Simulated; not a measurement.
Input, command and steps of a relaxation.

```yaml
crystal:
  lattice:
    - [3.014390961, 1.7403594328, 3.9684311972]
    - [-3.014390961, 1.7403594328, 3.9684311972]
    - [0.0, -3.4807188656, 3.9684311972]
  atoms:
    - { symbol: B, position: [0.1838283179, 0.7175392803, 0.1838283179] }
    - { symbol: B, position: [0.1838283179, 0.1838283179, 0.7175392803] }
    - { symbol: B, position: [0.7175392803, 0.1838283179, 0.1838283179] }
    - { symbol: B, position: [0.2824607197, 0.8161716821, 0.8161716821] }
    - { symbol: B, position: [0.8161716821, 0.2824607197, 0.8161716821] }
    - { symbol: B, position: [0.8161716821, 0.8161716821, 0.2824607197] }
    - { symbol: B, position: [0.0132386132, 0.326232365, 0.0132386132] }
    - { symbol: B, position: [0.0132386132, 0.0132386132, 0.326232365] }
    - { symbol: B, position: [0.326232365, 0.0132386132, 0.0132386132] }
    - { symbol: B, position: [0.673767635, 0.9867613868, 0.9867613868] }
    - { symbol: B, position: [0.9867613868, 0.673767635, 0.9867613868] }
    - { symbol: B, position: [0.9867613868, 0.9867613868, 0.673767635] }
    - { symbol: P, position: [0.4050481188, 0.4050481188, 0.4050481188] }
    - { symbol: P, position: [0.5949518812, 0.5949518812, 0.5949518812] }
basis:
  ecutwfc: 420
kpoints:
  mp_grid: { grid: [6, 6, 6] }
hamiltonian:
  xc: pbesol
scf:
  occupations: { method: gaussian, width: 0.02 }
output:
  forces: true
  stress: true
  eigenvalues: true
relax:
  adjacent_minimum: "off"
  f_tol: 0.01
  max_steps: 30
  cell: { stress_tol: 0.1, fix: [volume] }
```

```bash
dft run input.yaml --threads 4 --pin off --max-ram 10240MiB --backend cpu --events-out ev --progress --plain --runs-dir out
```

These are results of DFT PBEsol, scalar-relativistic, plane waves, PAW, not measurements.

The volume is held at 1.03 times that of the relaxed cell.

Of 6 frames 5 are shown, positions in Å and forces in eV/Å; the SCF threshold varies from step to step. Steps run on the plane waves of an earlier cell, with a Pulay correction in the pressure. The basis is chosen afresh for the last frame, the zero of the energies, and at times for earlier ones too; energy and pressure can step there, also at an unchanged geometry. Where two frames share a geometry here, they differ by under 2 meV/atom and 0.3 GPa.

```xyz
14
Lattice="3.0144 1.7404 3.9684 -3.0144 1.7404 3.9684 0.0000 -3.4807 3.9684" Properties=species:S:1:pos:R:3:forces:R:3 pbc="T T T" step=1 free_energy_over_end_meV_per_atom=0.22 pressure_GPa=-5.99
B    -1.6088    0.9288    4.3065   -0.1053    0.0608    0.0009
B     0.0000   -1.8577    4.3065    0.0000   -0.1216    0.0009
B     1.6088    0.9288    4.3065    0.1053    0.0608    0.0009
B    -1.6088   -0.9288    7.5988   -0.1053   -0.0608   -0.0009
B     1.6088   -0.9288    7.5988    0.1053   -0.0608   -0.0009
B     0.0000    1.8577    7.5988    0.0000    0.1216   -0.0009
B    -0.9435    0.5447    1.3997    0.0090   -0.0052   -0.1154
B     0.0000   -1.0894    1.3997    0.0000    0.0104   -0.1154
B     0.9435    0.5447    1.3997   -0.0090   -0.0052   -0.1154
B    -0.9435   -0.5447   10.5056    0.0090    0.0052    0.1154
B     0.9435   -0.5447   10.5056   -0.0090    0.0052    0.1154
B     0.0000    1.0894   10.5056    0.0000   -0.0104    0.1154
P     0.0000    0.0000    4.8222    0.0000    0.0000   -0.0094
P     0.0000    0.0000    7.0831    0.0000    0.0000    0.0094
14
Lattice="3.0110 1.7384 3.9775 -3.0110 1.7384 3.9775 0.0000 -3.4768 3.9775" Properties=species:S:1:pos:R:3:forces:R:3 pbc="T T T" step=2 free_energy_over_end_meV_per_atom=0.05 pressure_GPa=-5.81
B    -1.6081    0.9284    4.3161   -0.0382    0.0220    0.0043
B     0.0000   -1.8568    4.3161    0.0000   -0.0441    0.0043
B     1.6081    0.9284    4.3161    0.0382    0.0220    0.0043
B    -1.6081   -0.9284    7.6163   -0.0382   -0.0220   -0.0043
B     1.6081   -0.9284    7.6163    0.0382   -0.0220   -0.0043
B     0.0000    1.8568    7.6163    0.0000    0.0441   -0.0043
B    -0.9437    0.5448    1.3994    0.0073   -0.0042   -0.0590
B     0.0000   -1.0897    1.3994    0.0000    0.0084   -0.0590
B     0.9437    0.5448    1.3994   -0.0073   -0.0042   -0.0590
B    -0.9437   -0.5448   10.5329    0.0073    0.0042    0.0590
B     0.9437   -0.5448   10.5329   -0.0073    0.0042    0.0590
B     0.0000    1.0897   10.5329    0.0000   -0.0084    0.0590
P     0.0000    0.0000    4.8348    0.0000    0.0000   -0.0160
P     0.0000    0.0000    7.0976    0.0000    0.0000    0.0160
14
Lattice="3.0115 1.7387 3.9761 -3.0115 1.7387 3.9761 0.0000 -3.4774 3.9761" Properties=species:S:1:pos:R:3:forces:R:3 pbc="T T T" step=3 free_energy_over_end_meV_per_atom=0.01 pressure_GPa=-5.74
B    -1.6090    0.9290    4.3148   -0.0125    0.0072    0.0003
B     0.0000   -1.8580    4.3148    0.0000   -0.0145    0.0003
B     1.6090    0.9290    4.3148    0.0125    0.0072    0.0003
B    -1.6090   -0.9290    7.6135   -0.0125   -0.0072   -0.0003
B     1.6090   -0.9290    7.6135    0.0125   -0.0072   -0.0003
B     0.0000    1.8580    7.6135    0.0000    0.0145   -0.0003
B    -0.9439    0.5450    1.3975   -0.0023    0.0013   -0.0114
B     0.0000   -1.0899    1.3975    0.0000   -0.0026   -0.0114
B     0.9439    0.5450    1.3975    0.0023    0.0013   -0.0114
B    -0.9439   -0.5450   10.5308   -0.0023   -0.0013    0.0114
B     0.9439   -0.5450   10.5308    0.0023   -0.0013    0.0114
B     0.0000    1.0899   10.5308    0.0000    0.0026    0.0114
P     0.0000    0.0000    4.8321    0.0000    0.0000    0.0039
P     0.0000    0.0000    7.0962    0.0000    0.0000   -0.0039
14
Lattice="3.0120 1.7390 3.9747 -3.0120 1.7390 3.9747 0.0000 -3.4780 3.9747" Properties=species:S:1:pos:R:3:forces:R:3 pbc="T T T" step=4 free_energy_over_end_meV_per_atom=0.00 pressure_GPa=-5.73
B    -1.6099    0.9295    4.3135    0.0051   -0.0030    0.0033
B     0.0000   -1.8590    4.3135    0.0000    0.0059    0.0033
B     1.6099    0.9295    4.3135   -0.0051   -0.0030    0.0033
B    -1.6099   -0.9295    7.6108    0.0051    0.0030   -0.0033
B     1.6099   -0.9295    7.6108   -0.0051    0.0030   -0.0033
B     0.0000    1.8590    7.6108    0.0000   -0.0059   -0.0033
B    -0.9441    0.5451    1.3971    0.0026   -0.0015   -0.0072
B     0.0000   -1.0902    1.3971    0.0000    0.0030   -0.0072
B     0.9441    0.5451    1.3971   -0.0026   -0.0015   -0.0072
B    -0.9441   -0.5451   10.5271    0.0026    0.0015    0.0072
B     0.9441   -0.5451   10.5271   -0.0026    0.0015    0.0072
B     0.0000    1.0902   10.5271    0.0000   -0.0030    0.0072
P     0.0000    0.0000    4.8306    0.0000    0.0000   -0.0106
P     0.0000    0.0000    7.0936    0.0000    0.0000    0.0106
14
Lattice="3.0121 1.7390 3.9746 -3.0121 1.7390 3.9746 0.0000 -3.4780 3.9746" Properties=species:S:1:pos:R:3:forces:R:3 pbc="T T T" step=6 free_energy_over_end_meV_per_atom=0.00 pressure_GPa=-5.73
B    -1.6097    0.9294    4.3134   -0.0025    0.0014   -0.0012
B     0.0000   -1.8587    4.3134    0.0000   -0.0029   -0.0012
B     1.6097    0.9294    4.3134    0.0025    0.0014   -0.0012
B    -1.6097   -0.9294    7.6104   -0.0025   -0.0014    0.0012
B     1.6097   -0.9294    7.6104    0.0025   -0.0014    0.0012
B     0.0000    1.8587    7.6104    0.0000    0.0029    0.0012
B    -0.9441    0.5451    1.3967   -0.0015    0.0008    0.0024
B     0.0000   -1.0902    1.3967    0.0000   -0.0017    0.0024
B     0.9441    0.5451    1.3967    0.0015    0.0008    0.0024
B    -0.9441   -0.5451   10.5271   -0.0015   -0.0008   -0.0024
B     0.9441   -0.5451   10.5271    0.0015   -0.0008   -0.0024
B     0.0000    1.0902   10.5271    0.0000    0.0017   -0.0024
P     0.0000    0.0000    4.8301    0.0000    0.0000    0.0016
P     0.0000    0.0000    7.0937    0.0000    0.0000   -0.0016
```

The run took 14 s on 4 threads of Oxide Virtual Turin-like Processor (Zen 5) (shared host), peak memory 0.57 GiB.